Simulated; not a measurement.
# MoSe2: settings compared, part 2 of 2

## 3. Relaxation of cell and atoms, PBE

input.yaml reads:

```yaml
crystal:
  lattice:
    - [3.3210629485, 0.0, 0.0]
    - [-1.6605314743, 2.876124881, 0.0]
    - [0.0, 0.0, 22.89380692]
  atoms:
    - { symbol: Mo, position: [0.3333333333, 0.6666666667, 0.85196345] }
    - { symbol: Mo, position: [0.6666666667, 0.3333333333, 0.14803655] }
    - { symbol: Se, position: [0.6666666667, 0.3333333333, 0.77976206] }
    - { symbol: Se, position: [0.3333333333, 0.6666666667, 0.07576083] }
    - { symbol: Se, position: [0.6666666667, 0.3333333333, 0.92423917] }
    - { symbol: Se, position: [0.3333333333, 0.6666666667, 0.22023794] }
hamiltonian:
  xc: pbe
  pseudopotentials: { kind: paw }
kpoints:
  mp_grid: { grid: [9, 9, 2] }
scf:
  occupations: { method: fermi_dirac, width: 0.05 }
output:
  forces: true
  stress: true
  eigenvalues: true
  write_density: true
  write_potential: true
  elf: true
  volumetric_format: npy
relax:
  f_tol: 0.01
  max_steps: 40
  cell: { stress_tol: 0.05 }
```

Potentials or basis: built-in PAW.

Run with:

```console
$ dft run input.yaml --threads 2 --pin off --max-ram 5632MiB --backend cpu --events-out ev --progress --plain --runs-dir out
```

The log of the run:

```text
Warning: RAYON_NUM_THREADS=2 ignored (pool sized by the plan → 2); use --threads N
Engine: dft, x86_64-unknown-linux-gnu
Pseudopotentials: kind: paw
Pseudopotential: Mo, paw, valence charge 14, recommended cutoff 420 eV (normal), Mo.paw
Pseudopotential: Se, paw, valence charge 16, recommended cutoff 420 eV (normal), Se.paw
Functional definition: PBE
  parameter kappa = 0.804
  parameter beta = 0.06672455060314922
  exchange = pbe_x(kappa = kappa, mu = beta*pi^2/3)
  correlation = pbe_c(beta = beta)
Crystal: 6 atoms, lattice volume = 218.677 Å³
Basis set: ecut = 420 eV, 4337 PW (Γ), exchange–correlation on 48×48×320 points (8 copies of the dense FFT grid, shifted against one another)
Bands: 56, of which v1, the nominal top of the filled ones, is band 46 counted from 1 (45 counted from 0)
Symmetry: 12 space group operations
Space group: P-3m1 (ITA 164), of the structure as read, at distance tolerance 6.0e-5 Å
k-points: 24 of 162
Non-local potential: Mo, projectors of the file, l = 0: 3, l = 1: 2, l = 2: 2, l = 3: 1
Non-local potential: Se, projectors of the file, l = 0: 2, l = 1: 2, l = 2: 3, l = 3: 1
PAW form: soft (Blöchl's): semilocal exchange-correlation on the pseudo side does not see the compensation charge
PAW one-centre angular grid: Mo, 590 points (default); XC on 64 Gauss nodes
PAW one-centre angular grid: Se, 590 points (default); XC on 64 Gauss nodes
Initial density: superposition of atomic densities (neutral atoms: chi_scale 0, normalization atom), corrected by the library's trained network
Initial wavefunctions: pseudopotential atomic-orbital guess
Functional: x = pbe(κ = 0.804, μ = 0.2195149727645171), c = pbe(β = 0.06672455060314922)
SCF iter   1: F=—  HF=-31792.437298 eV  |F-HF|=—  |Δ(HF+E_count)|=         —  Δρ=3.91e-3  dr2=1.12e-1  ethr=1.77e-3  ⟨swp⟩=9.0  Hψ=5423  notcnv=0
preconditioner: auto → Resta (q_TF=auto, 2.362 Å⁻¹)  ε∞=4.3  [insulator: Δε(μ)=1.262 eV  Ē_g=8.344 eV  σ=0.050 eV  W_gap=1.00  n_scr=58 (ndim 8)  ℏωp=15.1 eV  f_vac=0.435  D(μ)=0.00/eV (n_scr^D=0)  ε∞_Penn≈4.3  vacuum switching on, ρ_ref=5.0e-3 e/Å³]
SCF iter   2: F=—  HF=-31792.439545 eV  |F-HF|=—  |Δ(HF+E_count)|=   2.25e-3  Δρ=2.52e-3  dr2=4.03e-2  ethr=1.22e-4  ⟨swp⟩=2.3  Hψ=2100  notcnv=0  defer=48
SCF iter   3: F=—  HF=-31792.437840 eV  |F-HF|=—  |Δ(HF+E_count)|=   1.71e-3  Δρ=1.60e-3  dr2=1.84e-3  ethr=4.38e-5  ⟨swp⟩=2.0  Hψ=1674  notcnv=0  defer=48
SCF iter   4: F=—  HF=-31792.440658 eV  |F-HF|=—  |Δ(HF+E_count)|=   2.82e-3  Δρ=1.88e-4  dr2=8.77e-5  ethr=2.00e-6  ⟨swp⟩=2.8  Hψ=2221  notcnv=0  defer=48
SCF iter   5: F=—  HF=-31792.440553 eV  |F-HF|=—  |Δ(HF+E_count)|=   1.05e-4  Δρ=5.64e-5  dr2=7.49e-6  ethr=9.54e-8  ⟨swp⟩=2.0  Hψ=2196  notcnv=0  defer=48
[... 112 lines left out ...]
SCF converged after 8 iterations
Free energy (F): -31792.459373 eV
Harris-Foulkes:  -31792.459373 eV  (|F-HF|=1.38e-10)
Internal energy: -31792.459373 eV  (E = F + TS)
E sigma→0 (E₀):  -31792.459373 eV
Entropy (-TS):   -0.000000 eV (-0.000 meV/atom)
Fermi energy:    4.855320 eV
--- Per-component energies (eV) ---
  E_band       = -2352.877206
  E_kinetic    = 1356.088763
  E_local      = -64020.062511  (includes V_loc(G=0)·N_el)
  E_nonlocal   = -2095.884576
  E_hartree    = 31335.815391
  E_xc         = -784.363005
  E_vxc        = -851.486756  (∫ρ·V_xc dr)
  E_paw        = -14048.357115  (= ΣΔE_a)
  E_vpaw       = 586.838372  (= ΣTr[D̂ρ^β])
  E_aug_tail   = -0.002243  (compensation charges beyond the density's cutoff)
  E_ewald      = 16464.305924
  E_smearing   = -0.000000  (= −TS)
  E_closure    = 0.000000  (closes the sum)
  Σ components = -31792.459373   (vs F -31792.459373, Δ=0.00e0)
--- Forces (eV/Å), atoms counted from 1 ---
  atom   1  Mo     0.00000000    -0.00000000    -0.00000649
  atom   2  Mo    -0.00000000     0.00000000     0.00000649
  atom   3  Se    -0.00000000    -0.00000000    -0.00021776
  atom   4  Se     0.00000000     0.00000000    -0.00003205
  atom   5  Se    -0.00000000    -0.00000000     0.00003205
  atom   6  Se     0.00000000     0.00000000     0.00021776
  max |Σ_I F_I| component: 8.10e-18 eV/Å
--- Stress (GPa, compression-positive) ---
        0.000412       0.000000       0.000000
        0.000000       0.000412      -0.000000
        0.000000      -0.000000       0.001562
  P = ⅓ Tr σ = 0.0008 GPa (0.008 kbar)
--- Band table (eV; the first three rows and the last of 24) ---
  k-point 0: bands = ["-56.7052", "-56.7052", "-43.2361", "-43.2361", "-43.2361", "-43.2361", "-43.2355", "-43.2355", "-43.2355", "-43.2355", "-43.1954", "-43.1954", "-43.1954", "-43.1954", "-43.1940", "-43.1940", "-43.1940", "-43.1940", "-43.1795", "-43.1795", "-43.1771", "-43.1771", "-30.8444", "-30.8444", "-30.6813", "-30.6813", "-30.6813", "-30.6813", "-10.0324", "-10.0163", "-9.0420", "-9.0162", "-1.2986", "-1.1674", "2.0071", "2.0071", "2.0078", "2.0078", "2.1041", "2.5218", "2.9801", "2.9801", "2.9820", "2.9820", "3.7909", "4.0224", "6.9581", "6.9581", "6.9618", "6.9618", "7.1890", "7.1890", "7.1993", "7.1993", "8.7726", "9.0806"]
  k-point 1: bands = ["-56.7052", "-56.7052", "-43.2361", "-43.2361", "-43.2361", "-43.2361", "-43.2355", "-43.2355", "-43.2355", "-43.2355", "-43.1954", "-43.1954", "-43.1954", "-43.1954", "-43.1940", "-43.1940", "-43.1940", "-43.1940", "-43.1795", "-43.1795", "-43.1771", "-43.1771", "-30.8444", "-30.8444", "-30.6813", "-30.6813", "-30.6813", "-30.6813", "-10.0324", "-10.0163", "-9.0420", "-9.0162", "-1.2986", "-1.1674", "2.0071", "2.0071", "2.0078", "2.0078", "2.1041", "2.5217", "2.9801", "2.9801", "2.9820", "2.9820", "3.7909", "4.0224", "6.9581", "6.9581", "6.9618", "6.9618", "7.1890", "7.1890", "7.1993", "7.1993", "8.8310", "8.9565"]
  k-point 2: bands = ["-56.7028", "-56.7028", "-43.2361", "-43.2361", "-43.2357", "-43.2357", "-43.2355", "-43.2355", "-43.2350", "-43.2350", "-43.1954", "-43.1954", "-43.1954", "-43.1954", "-43.1942", "-43.1942", "-43.1941", "-43.1941", "-43.1793", "-43.1793", "-43.1769", "-43.1769", "-30.8382", "-30.8382", "-30.7099", "-30.7099", "-30.6878", "-30.6878", "-9.8702", "-9.8543", "-8.9525", "-8.9280", "-1.0991", "-0.9686", "1.5915", "1.5934", "1.7264", "1.9570", "2.1699", "2.1712", "2.7203", "2.7228", "3.0946", "3.2463", "3.7522", "3.9229", "6.5137", "6.5659", "6.5666", "6.6557", "6.9475", "6.9614", "7.1946", "7.2034", "9.0947", "9.4106"]
  k-point 23: bands = ["-56.6817", "-56.6817", "-43.2342", "-43.2342", "-43.2336", "-43.2336", "-43.2331", "-43.2331", "-43.2331", "-43.2331", "-43.1967", "-43.1967", "-43.1961", "-43.1961", "-43.1951", "-43.1951", "-43.1945", "-43.1945", "-43.1775", "-43.1775", "-43.1749", "-43.1749", "-30.8629", "-30.8629", "-30.8322", "-30.8322", "-30.7848", "-30.7848", "-8.0589", "-8.0589", "-7.9512", "-7.9512", "-0.8412", "-0.8281", "-0.3362", "-0.3362", "0.1983", "0.2196", "0.7477", "0.7477", "1.2252", "1.2252", "2.0292", "2.0292", "4.1252", "4.1436", "5.5824", "5.5824", "6.6505", "6.7827", "7.1706", "7.1706", "8.4476", "8.4476", "10.4798", "10.8593"]
--- Relaxed structure (7 steps of the walk, 7 accepted, 1 SCFs on fresh bases) ---
  F+E_penalty+E_count = -31792.45937347 eV   max|allowed force component| = 2.178e-4 eV/Å   (the final SCF, on the basis selected at the relaxed cell)
  cell:  # Å, volume = 222.4658 Å³
    - [3.3202187074301484, 2.8860140467449588e-11, 2.406417424711419e-33]
    - [-1.6601093537400677, 2.875393746740411, 6.090856464087926e-33]
    - [1.6588681618687704e-32, 5.806038566540697e-32, 23.302328889625894]
  atoms:
    - { symbol: Mo, position: [0.3333333333333333, 0.6666666666666667, 0.8378715127729165] }
    - { symbol: Mo, position: [0.6666666666666667, 0.3333333333333333, 0.16212848722708348] }
    - { symbol: Se, position: [0.6666666666666667, 0.3333333333333333, 0.7662586785123331] }
    - { symbol: Se, position: [0.3333333333333333, 0.6666666666666667, 0.09050467169754228] }
    - { symbol: Se, position: [0.6666666666666667, 0.3333333333333333, 0.9094953283024575] }
    - { symbol: Se, position: [0.3333333333333333, 0.6666666666666667, 0.23374132148766666] }
```

Wall time 2.9 min (2 threads of Intel Xeon at 2.50GHz (Skylake/Cascade Lake), shared host); peak memory 0.67 GiB.

Results:

| Quantity | Value |
| --- | --- |
| Free energy | -31792.4594 eV |
| Relaxed volume | 37.08 Å³/atom |
| Relaxed cell | a = 3.320 Å, b = 3.320 Å, c = 23.302 Å, α = 90.00°, β = 90.00°, γ = 120.00° |
| Space group after relaxing (to 0.05 Å) | P-3m1 (No. 164) |
| Energy gained by relaxing | 3.1 meV/atom |
| Ionic steps | 8 |
| Band gap on the k mesh | 1.44 eV, direct |

The path:
| step | energy change (eV) | largest force (eV/Å) | volume (Å³) |
| --- | --- | --- | --- |
| 1 | 0.0000 | 0.2508 | 218.68 |
| 2 | -0.0054 | 0.2803 | 219.30 |
| 3 | -0.0171 | 0.0242 | 221.53 |
| 4 | -0.0180 | 0.0083 | 221.27 |
| 5 | -0.0183 | 0.0094 | 221.60 |
| 6 | -0.0185 | 0.0027 | 222.19 |
| 7 | -0.0185 | 0.0003 | 222.47 |
| 8 | -0.0188 | 0.0002 | 222.47 |

Final structure:
```
CELL_PARAMETERS angstrom
3.32022 0.00000 0.00000
-1.66011 2.87539 0.00000
0.00000 0.00000 23.30233
ATOMIC_POSITIONS crystal
Mo 0.33333 0.66667 0.83787
Mo 0.66667 0.33333 0.16213
Se 0.66667 0.33333 0.76626
Se 0.33333 0.66667 0.09050
Se 0.66667 0.33333 0.90950
Se 0.33333 0.66667 0.23374
```

Levels at points of the mesh, in eV from the valence-band top:
| k point | band 43 | band 44 | band 45 | band 46 | band 47 | band 48 | band 49 | band 50 |
| --- | --- | --- | --- | --- | --- | --- | --- | --- |
| (0.00, 0.00, 0.00) | -1.16 | -1.16 | -0.35 | -0.12 | 2.81 | 2.81 | 2.82 | 2.82 |
| (0.00, 0.00, -0.50) | -1.16 | -1.16 | -0.35 | -0.12 | 2.81 | 2.81 | 2.82 | 2.82 |

Caveat: odd divisions of the mesh miss points on the zone boundary, where band edges often lie, so the gap on the mesh can be too wide; the plane-wave basis is chosen anew once the cell has moved, so the energies of steps on either side of that aren't comparable.

## 4. Relaxation of cell and atoms, PBEsol

input.yaml: that of step 3 with these lines changed.

```diff
@@ -13,3 +13,3 @@
 hamiltonian:
-  xc: pbe
+  xc: pbesol
   pseudopotentials: { kind: paw }
```

Run with:

```console
$ dft run input.yaml --threads 2 --pin off --max-ram 5632MiB --backend cpu --events-out ev --progress --plain --runs-dir out
```

It took 2.4 min on 2 threads of Intel Xeon at 2.50GHz (Skylake/Cascade Lake), shared host; peak memory 0.66 GiB.

The run converged. Its results:

* Free energy: -31496.0349 eV
* Relaxed volume: 35.17 Å³/atom
* Relaxed cell: a = 3.268 Å, b = 3.268 Å, c = 22.810 Å, α = 90.00°, β = 90.00°, γ = 120.00°
* Space group after relaxing (to 0.05 Å): P-3m1 (No. 164)
* Energy gained by relaxing: 8.4 meV/atom
* Ionic steps: 5
* Largest force after relaxing: 0.005 eV/Å
* Band gap on the k mesh: 1.34 eV, indirect (least direct gap 1.54 eV)

Forces on the atoms (eV/Å):
```
Mo   0.000  0.000  0.001
Mo   0.000  0.000 -0.001
Se   0.000  0.000 -0.005
Se   0.000  0.000 -0.004
Se   0.000  0.000  0.004
Se   0.000  0.000  0.005
```

The path:
```
step  energy change (eV)  largest force (eV/Å)  volume (Å³)
   1              0.0000                0.1514       218.68
   2             -0.0495                0.0597       211.62
   3             -0.0510                0.0140       210.34
   4             -0.0511                0.0046       211.01
   5             -0.0505                0.0047       211.01
```

Final structure:
```xyz
6
Lattice="3.2683 0.0000 0.0000 -1.6342 2.8304 0.0000 0.0000 0.0000 22.8096" Properties=species:S:1:pos:R:3 pbc="T T T"
Mo    0.0000    1.8870   19.5323
Mo    1.6342    0.9435    3.2773
Se    1.6342    0.9435   17.8701
Se    0.0000    1.8870    1.6124
Se    1.6342    0.9435   21.1972
Se    0.0000    1.8870    4.9395
```

Levels at points of the mesh, in eV from the valence-band top:
| k point | band 44 | band 45 | band 46 | band 47 | band 48 | band 49 |
| --- | --- | --- | --- | --- | --- | --- |
| (0.00, 0.00, 0.00) | -1.25 | -0.65 | 0.00 | 2.82 | 2.82 | 2.86 |
| (0.00, 0.00, -0.50) | -1.25 | -0.65 | 0.00 | 2.82 | 2.82 | 2.86 |

Caveat: odd divisions of the mesh miss points on the zone boundary, where band edges often lie, so the gap on the mesh can be too wide; the plane-wave basis is chosen anew once the cell has moved, so the energies of steps on either side of that aren't comparable; the PAW data sets come from PBE, with cores solved anew for the run's functional, which leaves a small shift of forces and pressure.

## 5. Summary

| level | gap on the mesh (eV) | relaxed volume (Å³/atom) |
| --- | --- | --- |
| LDA | 1.20 | 34.58 |
| PBE | 1.44 | 37.08 |
| PBEsol | 1.34 | 35.17 |

Alike in all rows: task relaxation of cell and atoms; potentials or basis built-in PAW; no spin polarisation; cell relaxed; k mesh 9 × 9 × 2; cutoff (eV) 420; smearing fermi-dirac 0.05 eV.

Caveats: odd divisions of the mesh miss points on the zone boundary, where band edges often lie, so the gap on the mesh can be too wide; the plane-wave basis is chosen anew once the cell has moved, so the energies of steps on either side of that aren't comparable; the PAW data sets come from PBE, with cores solved anew for the run's functional, which leaves a small shift of forces and pressure (some runs).

Absolute energies hang on the potentials; compare differences alone.
